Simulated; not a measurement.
The calculation used an electronic-structure code, DFT PBE, scalar-relativistic, plane waves, PAW.

Settings: cutoff 420 eV, Γ-centred mesh 8×8×8 on the computed 2-atom cell, Gaussian smearing of 0.02 eV; no spin polarisation.

Structure with the computed forces (eV/Å) in the last three columns:

```xyz
2
Lattice="-0.0077 2.5414 2.4967 2.4875 0.0286 2.4604 2.4554 2.4730 0.0607" Properties=species:S:1:pos:R:3:forces:R:3 pbc="T T T" pressure_GPa=-2.55
Be   -0.0974    0.0165   -0.0268    1.1610   -0.0110    0.2850
S     3.7989    3.7657    3.7902   -1.1610    0.0110   -0.2850
```

Stress tensor (GPa, compression positive):

```
-3.34  1.43 -0.31
 1.43 -2.92 -0.59
-0.31 -0.59 -1.39
```

Timing: the PBE single point behind this (2 atoms in its input) took 15 s on one thread (processor not recorded). The program was a development build.
